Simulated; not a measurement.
# Cr (P6_3/mmc): further runs, part 2 of 2

Earlier steps stand in the parts before.

### 3 Relaxation of cell and atoms, revPBE+D4, collinear spin, ferromagnetic start

input.yaml

```yaml
crystal:
  lattice:
    - [2.714, 0.0, 0.0]
    - [-1.357, 2.3503929459, 0.0]
    - [0.0, 0.0, 4.41]
  atoms:
    - { symbol: Cr, position: [0.6666666667, 0.3333333333, 0.75], spin: 3.0 }
    - { symbol: Cr, position: [0.3333333333, 0.6666666667, 0.25], spin: 3.0 }
hamiltonian:
  xc: revpbe
  pseudopotentials: { kind: paw }
  dispersion: d4
magnetization:
  spin_polarized: true
kpoints:
  mp_grid: { grid: [11, 11, 6] }
scf:
  occupations: { method: fermi_dirac, width: 0.05 }
output:
  forces: true
  stress: true
  eigenvalues: true
  write_density: true
  write_potential: true
  elf: true
  volumetric_format: npy
relax:
  f_tol: 0.01
  max_steps: 40
  cell: { stress_tol: 0.05 }
```

Potentials or basis: built-in PAW.

Command:

```bash
> dft run input.yaml --threads 2 --pin off --max-ram 5632MiB --backend cpu --events-out ev --progress --plain --runs-dir out
```

Log:

```text
Warning: RAYON_NUM_THREADS=2 ignored (pool sized by the plan → 2); use --threads N
Engine: dft, x86_64-unknown-linux-gnu
Pseudopotentials: kind: paw
Pseudopotential: Cr, paw, valence charge 14, recommended cutoff 420 eV (normal), Cr.paw
Functional definition: revPBE
  parameter kappa = 1.245
  parameter beta = 0.06672455060314922
  exchange = pbe_x(kappa = kappa, mu = beta*pi^2/3)
  correlation = pbe_c(beta = beta)
Crystal: 2 atoms, lattice volume = 28.131 Å³
Basis set: ecut = 420 eV, 549 PW (Γ), exchange–correlation on 40×40×60 points (8 copies of the dense FFT grid, shifted against one another)
Bands: 21, of which v1, the nominal top of the filled ones, is band 14 counted from 1 (13 counted from 0)
Symmetry: 24 space group operations
Space group: P63/mmc (ITA 194), of the structure as read, at distance tolerance 3.0e-5 Å
Magnetic group: BNS 194.263 (UNI 1493), of the structure as read, at distance tolerance 3.0e-5 Å
k-points: 64 of 726
Non-local potential: Cr, projectors of the file, l = 0: 3, l = 1: 2, l = 2: 3, l = 3: 1
PAW form: soft (Blöchl's): semilocal exchange-correlation on the pseudo side does not see the compensation charge
PAW frozen core: Cr, regenerated for the run's functional, and the local potential with it (the file was generated under x = pbe(κ = 0.804, μ = 0.2195149727645171), c = pbe(β = 0.06672455060314922))
PAW one-centre angular grid: Cr, 590 points (default); XC on 64 Gauss nodes
Initial density: superposition of atomic densities (chi_scale 0.1, normalization cell)
Starting moments: Σ|m| = 6 μB on 2 of 2 sites
Initial wavefunctions: pseudopotential atomic-orbital guess
Functional: x = revpbe(κ = 1.245, μ = 0.2195149727645171), c = pbe(β = 0.06672455060314922)
SCF iter   1: F=—  HF=-6763.182186 eV  |F-HF|=—  |Δ(HF+E_count)|=         —  Δρ=1.43e-1 (↑1.43e-1 ↓4.91e-2)  dr2=7.93e0  dr2_m=9.25e-1  M=4.338 μB ∫|m|=4.338 μB  β_m=0.30  ethr=3.10e-3  ⟨swp⟩=3.6  Hψ=9414  notcnv=0
Mixer restart at iter 1: flushing history
preconditioner: auto → none  [metal: Δε(μ)=0.007 eV  Ē_g=6.076 eV  σ=0.050 eV  W_gap=0.04  n_scr=8 (ndim 8)  ℏωp=24.3 eV  f_vac=0.000  D(μ)=1.59/eV (n_scr^D=22)  sad-step TF]
SCF iter   2: F=—  HF=-6761.918032 eV  |F-HF|=—  |Δ(HF+E_count)|=    1.26e0  Δρ=7.90e-2 (↑7.90e-2 ↓3.20e-2)  dr2=2.57e0  dr2_m=3.44e-1  M=4.303 μB ∫|m|=4.305 μB  β_m=0.47  ethr=3.10e-3  ⟨swp⟩=2.4  Hψ=5950  notcnv=0  defer=81
SCF iter   3: F=—  HF=-6761.650595 eV  |F-HF|=—  |Δ(HF+E_count)|=   2.67e-1  Δρ=1.72e-2 (↑1.72e-2 ↓1.67e-2)  dr2=6.41e-2  dr2_m=4.78e-2  M=4.060 μB ∫|m|=4.065 μB  β_m=0.69  ethr=3.10e-3  ⟨swp⟩=2.5  Hψ=5142  notcnv=0  defer=81
SCF iter   4: F=—  HF=-6762.204195 eV  |F-HF|=—  |Δ(HF+E_count)|=         —  Δρ=7.66e-2 (↑7.66e-2 ↓6.29e-2)  dr2=5.41e-2  dr2_m=1.25e0  M=2.312 μB ∫|m|=2.320 μB  β_m=1.00  ethr=2.29e-4  ⟨swp⟩=2.0  Hψ=5967  notcnv=0  defer=81
Mixer restart at iter 4: flushing history
SCF iter   5: F=—  HF=-6761.990329 eV  |F-HF|=—  |Δ(HF+E_count)|=   2.14e-1  Δρ=2.57e-2 (↑2.57e-2 ↓1.16e-2)  dr2=2.82e-1  dr2_m=1.53e-2  M=2.461 μB ∫|m|=2.465 μB  β_m=0.69  ethr=1.79e-4  ⟨swp⟩=2.6  Hψ=5720  notcnv=0  defer=81
SCF iter   6: F=—  HF=-6762.066355 eV  |F-HF|=—  |Δ(HF+E_count)|=   7.60e-2  Δρ=4.52e-2 (↑4.52e-2 ↓9.42e-3)  dr2=4.49e-1  dr2_m=1.37e-1  M=1.912 μB ∫|m|=1.917 μB  β_m=0.35  ethr=1.79e-4  ⟨swp⟩=2.9  Hψ=6764  notcnv=0  defer=62
SCF iter   7: F=—  HF=-6761.924978 eV  |F-HF|=—  |Δ(HF+E_count)|=   1.41e-1  Δρ=1.90e-2 (↑1.90e-2 ↓6.10e-3)  dr2=4.53e-2  dr2_m=3.73e-2  M=2.063 μB ∫|m|=2.068 μB  β_m=0.61  ethr=1.79e-4  ⟨swp⟩=2.1  Hψ=5729  notcnv=0  defer=83
SCF iter   8: F=-6761.906027 eV  HF=-6761.907165 eV  |F-HF|=1.14e-3  |Δ(HF+E_count)|=   1.78e-2  Δρ=4.78e-3 (↑4.78e-3 ↓3.14e-3)  dr2=7.30e-4  dr2_m=3.99e-3  M=2.010 μB ∫|m|=2.014 μB  β_m=0.87  ethr=1.62e-4  ⟨swp⟩=2.6  Hψ=5040  notcnv=0  defer=84
SCF iter   9: F=-6761.906865 eV  HF=-6761.906862 eV  |F-HF|=2.43e-6  |Δ(HF+E_count)|=   3.03e-4  Δρ=7.17e-4 (↑6.62e-4 ↓7.17e-4)  dr2=1.21e-5  dr2_m=1.16e-4  M=1.875 μB ∫|m|=1.877 μB  β_m=0.94  ethr=2.61e-6  ⟨swp⟩=2.3  Hψ=4871  notcnv=0  defer=84
SCF iter  10: F=-6761.906877 eV  HF=-6761.906880 eV  |F-HF|=3.24e-6  |Δ(HF+E_count)|=   1.82e-5  Δρ=3.15e-4 (↑3.15e-4 ↓2.62e-4)  dr2=1.97e-6  dr2_m=2.09e-5  M=1.895 μB ∫|m|=1.898 μB  β_m=0.97  ethr=4.33e-8  ⟨swp⟩=2.0  Hψ=4616  notcnv=0  defer=84
SCF iter  11: F=-6761.906882 eV  HF=-6761.906883 eV  |F-HF|=4.05e-7  |Δ(HF+E_count)|=   2.31e-6  Δρ=1.23e-4 (↑1.23e-4 ↓1.12e-4)  dr2=7.25e-8  dr2_m=3.53e-6  M=1.889 μB ∫|m|=1.891 μB  β_m=0.98  ethr=7.04e-9  ⟨swp⟩=2.0  Hψ=4543  notcnv=0  defer=84
SCF iter  12: F=-6761.906883 eV  HF=-6761.906883 eV  |F-HF|=1.85e-9  |Δ(HF+E_count)|=   4.00e-7  Δρ=1.73e-5 (↑1.26e-5 ↓1.73e-5)  dr2=2.18e-8  dr2_m=5.09e-8  M=1.884 μB ∫|m|=1.886 μB  β_m=0.99  ethr=2.59e-10  ⟨swp⟩=2.5  Hψ=4834  notcnv=0  defer=84
[... 141 lines left out ...]
relax step   9: F+E_penalty+E_count = -6762.56486575 eV  Δ(F+E_penalty+E_count) = -4.272e-6 eV  max|allowed force component| = 9.252e-18 eV/Å  Δτ_max = 0.0000 Å  P = -0.002 GPa  Ω = 23.218 Å³  stress off target by 1.89e-3 GPa  SCF on the basis re-selected at this cell (its energy is not comparable with the rows above)  (5 SCF iters)
basis re-selected at this cell: Δ(F+E_penalty+E_count) = -4.272e-6 eV, ΔP = -0.001 GPa vs the last step (what re-selecting the basis moved, of the pressure what is left beyond the Pulay correction that the steps carried, after the strain that the cell walked since its last selection, with what the two solves' SCF thresholds leave and, on support functions, any second-order correction that the steps lacked; it is no measure of the basis error at this ecutwfc). This SCF's stress stands 1.89e-3 GPa from its target on what of the cell is left free (relax.cell.stress_tol is 5.00e-2 GPa) and its largest allowed force component is 9.25e-18 eV/Å (relax.f_tol is 1.00e-2 eV/Å): within both
SCF converged after 5 iterations
Magnetization: 0.0000 μB (14.0000 up, 14.0000 down)
Absolute magnetization: 0.0000 μB (∫|ρ↑−ρ↓|, with the PAW one-centre terms)
Spin contamination: 0.0000 ħ² per cell (⟨S²⟩ above its minimum at these occupations)
Per-site moments (μB) at R_I (Å): [(2.3567271653990703e-8, 1.0164166127884953), (2.3567271495610884e-8, 1.0164166127884953)]
Free energy (F): -6762.564866 eV
Harris-Foulkes:  -6762.564866 eV  (|F-HF|=5.46e-12)
Internal energy: -6762.543822 eV  (E = F + TS)
E sigma→0 (E₀):  -6762.554344 eV
Entropy (-TS):   -0.021043 eV (-10.522 meV/atom)
Fermi energy:    19.256726 eV
--- Per-component energies (eV) ---
  E_band       = -286.662950
  E_kinetic    = 688.356867
  E_local      = -2372.279463  (includes V_loc(G=0)·N_el)
  E_nonlocal   = 157.137517
  E_hartree    = 1038.752698
  E_xc         = -280.625622
  E_vxc        = -357.714421  (∫ρ·V_xc dr)
  E_paw        = -2397.040831  (= ΣΔE_a)
  E_vpaw       = -479.669803  (= ΣTr[D̂ρ^β])
  E_aug_tail   = 0.000796  (compensation charges beyond the density's cutoff)
  E_ewald      = -3595.272592
  E_disp       = -1.500342  (pairwise vdW)
  E_core_change = -0.072849  (= ΣΔE_core)
  E_smearing   = -0.021043  (= −TS)
  E_closure    = -0.000000  (closes the sum)
  Σ components = -6762.564866   (vs F -6762.564866, Δ=0.00e0)
--- Forces (eV/Å), atoms counted from 1 ---
  atom   1  Cr     0.00000000    -0.00000000     0.00000000
  atom   2  Cr     0.00000000     0.00000000     0.00000000
  max |Σ_I F_I| component: 2.31e-18 eV/Å
--- Stress (GPa, compression-positive) ---
       -0.001892      -0.000000       0.000000
       -0.000000      -0.001892       0.000000
        0.000000       0.000000      -0.001755
  P = ⅓ Tr σ = -0.0018 GPa (-0.018 kbar)
--- Band table (eV; the first three rows and the last of 128) ---
  k-point 0 ↑: bands = ["-52.4213", "-52.2905", "-24.0481", "-23.3239", "-23.1421", "-23.1421", "-23.0739", "-23.0739", "11.5411", "15.0672", "17.9680", "18.8838", "18.8838", "18.9493", "19.2266", "19.2266", "20.3743", "20.3743", "21.5276", "21.5276", "27.5933"]
  k-point 1 ↑: bands = ["-52.4127", "-52.2994", "-24.0009", "-23.3738", "-23.1375", "-23.1375", "-23.0785", "-23.0785", "11.7923", "14.9596", "17.8883", "18.4742", "18.8631", "18.8631", "19.1691", "19.1691", "20.5003", "20.5003", "21.4921", "21.4921", "28.5240"]
  k-point 2 ↑: bands = ["-52.3889", "-52.3235", "-23.8711", "-23.5092", "-23.1251", "-23.1251", "-23.0910", "-23.0910", "12.5019", "14.4697", "17.6994", "17.7653", "18.8520", "18.8520", "19.0369", "19.0369", "20.7967", "20.7967", "21.3635", "21.3635", "30.7212"]
  k-point 63 ↓: bands = ["-52.1564", "-52.1564", "-23.8906", "-23.8906", "-23.6857", "-23.6857", "-23.4188", "-23.4188", "16.5026", "16.5026", "17.2834", "17.2834", "18.0628", "18.0628", "19.7070", "19.7070", "21.5602", "21.5602", "27.0265", "27.0265", "29.6779"]
--- Relaxed structure (7 steps of the walk, 7 accepted, 2 SCFs on fresh bases) ---
  F+E_penalty+E_count = -6762.56486575 eV   max|allowed force component| = 9.252e-18 eV/Å   (the final SCF, on the basis selected at the relaxed cell)
  cell:  # Å, volume = 23.2179 Å³
    - [2.464040273426655, 0.0, 0.0]
    - [-1.2320201367133274, 2.1339214727354374, 0.0]
    - [0.0, 0.0, 4.415662673824061]
  atoms:
    - { symbol: Cr, position: [0.6666666666666666, 0.3333333333333333, 0.7499999999999999] }
    - { symbol: Cr, position: [0.3333333333333333, 0.6666666666666666, 0.24999999999999997] }
```

v_z.tsv:

```text
# z_ang	v_es[eV]	v_tot_up[eV]	v_tot_dn[eV]
# format = dft-planar-average/11
# xc	revpbe
# density_cutoff_ev	1680
# datasets	Cr=:simpson_from_first_knot:soft:shift=312790
# lattice	2.464040273	0.000000000	0.000000000
# lattice	-1.232020137	2.133921473	0.000000000
# lattice	0.000000000	0.000000000	4.415662674
# sites	2
# site	24	1.232020137	0.711307158	3.311747005
# site	24	0.000000000	1.422614315	1.103915668
0.000000	1.830899e1	7.550628e0	7.550628e0
0.147189	1.762116e1	6.857083e0	6.857083e0
0.294378	1.522603e1	4.147449e0	4.147449e0
0.441566	1.149952e1	-4.077755e-1	-4.077755e-1
0.588755	7.532919e0	-5.587993e0	-5.587993e0
0.735944	4.247377e0	-1.021100e1	-1.021100e1
[... 22 lines left out ...]
4.121285	1.522603e1	4.147449e0	4.147449e0
4.268474	1.762116e1	6.857083e0	6.857083e0
```

It took 58 s on 2 threads of Intel Xeon at 2.50GHz (Skylake/Cascade Lake), shared host; peak memory 0.39 GiB.

Results:

* Free energy: -6762.5649 eV
* Relaxed volume: 11.61 Å³/atom
* Relaxed cell: a = 2.464 Å, b = 2.464 Å, c = 4.416 Å, α = 90.00°, β = 90.00°, γ = 120.00°
* Space group after relaxing (to 0.05 Å): P6_3/mmc (No. 194)
* Energy gained by relaxing: 329.0 meV/atom
* Ionic steps: 9
* Pressure after relaxing: 0.0 GPa
* Band gap on the k mesh: none (metal or under the smearing width)
* Net moment: 0.00 μB per cell
* Absolute moment: 0.00 μB per cell

The path:
```
step  energy change (eV)  largest force (eV/Å)  volume (Å³)
   1              0.0000                0.0000        28.13
   2             -0.5222                0.0000        24.45
   3             -0.6166                0.0000        22.19
   4             -0.6540                0.0000        23.02
   5             -0.6614                0.0000        23.20
   6             -0.6614                0.0000        23.21
   7             -0.6580                0.0000        23.21
   8             -0.6580                0.0000        23.22
   9             -0.6580                0.0000        23.22
```

Final structure:
```
Cr
1.0
     2.46404    0.00000    0.00000
    -1.23202    2.13392    0.00000
     0.00000    0.00000    4.41566
Cr
2
Direct
  0.66667 0.33333 0.75000
  0.33333 0.66667 0.25000
```

Caveat: the volume moved by over 15 %; the starting moments collapsed, and a magnetic state may lie lower; the plane-wave basis is chosen anew once the cell has moved, so the energies of steps on either side of that aren't comparable; the volume moved by -17 % from the deposited cell, more than functionals usually miss; pairwise dispersion overbinds metals, which lowers pressure and volume; the PAW data sets come from PBE, with cores solved anew for the run's functional, which leaves a small shift of forces and pressure; the starting moments weren't kept.

### 4 Relaxation of cell and atoms, BLYP, collinear spin, ferromagnetic start

input.yaml, as its differences from that of step 3:

```diff
@@ -9,5 +9,4 @@
 hamiltonian:
-  xc: revpbe
+  xc: blyp
   pseudopotentials: { kind: paw }
-  dispersion: d4
 magnetization:
@@ -22,6 +21,2 @@
   eigenvalues: true
-  write_density: true
-  write_potential: true
-  elf: true
-  volumetric_format: npy
 relax:
```

Command:

```bash
> dft run input.yaml --threads 2 --pin off --max-ram 5632MiB --backend cpu --events-out ev --progress --plain --runs-dir out
```

Run time: 53 s. Hardware: 2 threads of Intel Xeon at 2.50GHz (Skylake/Cascade Lake), shared host; peak memory 0.39 GiB.

The run converged. Its results:

```yaml
Free_energy: -6768.4269 eV
Relaxed_volume: 12.32 Å³/atom
Relaxed_cell: a = 2.502 Å, b = 2.502 Å, c = 4.546 Å, α = 90.00°, β = 90.00°, γ = 120.00°
Space_group_after_relaxing_to_0.05_Å: P6_3/mmc (No. 194)
Energy_gained_by_relaxing: 188.3 meV/atom
Ionic_steps: 9
Pressure_after_relaxing: 0.0 GPa
Band_gap_on_the_k_mesh: none (metal or under the smearing width)
Net_moment: 0.00 μB per cell
Absolute_moment: 0.00 μB per cell
```

Step by step:
| step | energy change (eV) | largest force (eV/Å) | volume (Å³) |
| --- | --- | --- | --- |
| 1 | 0.0000 | 0.0000 | 28.13 |
| 2 | -0.2931 | 0.0000 | 24.72 |
| 3 | -0.3482 | 0.0000 | 23.96 |
| 4 | -0.3769 | 0.0000 | 24.54 |
| 5 | -0.3772 | 0.0000 | 24.63 |
| 6 | -0.3772 | 0.0000 | 24.64 |
| 7 | -0.3765 | 0.0000 | 24.64 |
| 8 | -0.3765 | 0.0000 | 24.64 |
| 9 | -0.3765 | 0.0000 | 24.64 |

Final structure:
```cif
data_structure
_symmetry_space_group_name_H-M 'P 1'
_symmetry_Int_Tables_number 1
_cell_length_a 2.5017
_cell_length_b 2.5017
_cell_length_c 4.5457
_cell_angle_alpha 90.000
_cell_angle_beta 90.000
_cell_angle_gamma 120.000
_cell_volume 24.64
loop_
_atom_site_label
_atom_site_type_symbol
_atom_site_fract_x
_atom_site_fract_y
_atom_site_fract_z
_atom_site_occupancy
Cr1 Cr 0.66667 0.33333 0.75000 1
Cr2 Cr 0.33333 0.66667 0.25000 1
```

Levels at points of the mesh, in eV from the Fermi level:
Spin up:
| k point | band 12 | band 13 | band 14 | band 15 | band 16 | band 17 |
| --- | --- | --- | --- | --- | --- | --- |
| (0.00, 0.00, 0.00) | -0.36 | -0.36 | -0.21 | -0.07 | -0.07 | 1.06 |
| (0.00, 0.00, -0.50) | -1.65 | -0.33 | -0.33 | -0.33 | -0.33 | 1.70 |
Spin down:
| k point | band 11 | band 12 | band 13 | band 14 | band 15 | band 16 | band 17 | band 18 |
| --- | --- | --- | --- | --- | --- | --- | --- | --- |
| (0.00, 0.00, 0.00) | -1.34 | -0.36 | -0.36 | -0.21 | -0.07 | -0.07 | 1.06 | 1.06 |
| (0.00, 0.00, -0.50) | -1.65 | -1.65 | -0.33 | -0.33 | -0.33 | -0.33 | 1.70 | 1.70 |

Caveat: the starting moments collapsed, and a magnetic state may lie lower; the plane-wave basis is chosen anew once the cell has moved, so the energies of steps on either side of that aren't comparable; the volume moved by -12 % from the deposited cell, more than functionals usually miss; the PAW data sets come from PBE, with cores solved anew for the run's functional, which leaves a small shift of forces and pressure; the starting moments weren't kept.

### 5 Single point, PBE, collinear spin, ferromagnetic start

input.yaml, as its differences from that of step 4:

```diff
@@ -9,3 +9,3 @@
 hamiltonian:
-  xc: blyp
+  xc: pbe
   pseudopotentials: { kind: paw }
@@ -16,3 +16,3 @@
 scf:
-  occupations: { method: fermi_dirac, width: 0.05 }
+  occupations: { method: gaussian, width: 0.012 }
 output:
@@ -21,5 +21,5 @@
   eigenvalues: true
-relax:
-  f_tol: 0.01
-  max_steps: 40
-  cell: { stress_tol: 0.05 }
+  write_density: true
+  write_potential: true
+  elf: true
+  volumetric_format: npy
```

Command:

```bash
> dft run input.yaml --threads 2 --pin off --max-ram 5632MiB --backend cpu --events-out ev --progress --plain --runs-dir out
```

It took 25 s on 2 threads of Intel Xeon at 2.50GHz (Skylake/Cascade Lake), shared host; peak memory 0.53 GiB.

The run converged. Its results:

| Quantity | Value |
| --- | --- |
| Free energy | -6754.1438 eV |
| Pressure | -25.6 GPa |
| Band gap on the k mesh | none (metal or under the smearing width) |
| Net moment | 1.75 μB per cell |
| Absolute moment | 1.75 μB per cell |
| Site moments | Cr +0.80 μB |

Stress tensor (GPa, compression positive):
```
-26.88   0.00   0.00
  0.00 -26.88   0.00
  0.00   0.00 -22.94
```

Levels at points of the mesh, in eV from the Fermi level:
Spin up:
```tsv
k point	band 12	band 13	band 14	band 15	band 16	band 17	band 18	band 19
(0.00, 0.00, 0.00)	-0.68	-0.63	-0.31	-0.31	0.16	0.16	0.37	1.40
(0.00, 0.00, -0.50)	-1.13	-0.74	-0.74	-0.74	-0.74	1.05	1.05	1.05
```
Spin down:
| k point | band 10 | band 11 | band 12 | band 13 | band 14 | band 15 | band 16 | band 17 |
| --- | --- | --- | --- | --- | --- | --- | --- | --- |
| (0.00, 0.00, 0.00) | -3.12 | -0.01 | 0.07 | 0.07 | 0.46 | 0.46 | 0.62 | 0.95 |
| (0.00, 0.00, -0.50) | -4.91 | -0.58 | -0.58 | 0.02 | 0.02 | 0.02 | 0.02 | 1.87 |

Caveat: so large a pressure means that the cell lies far from this level's equilibrium, or that cutoff or potentials fall short.
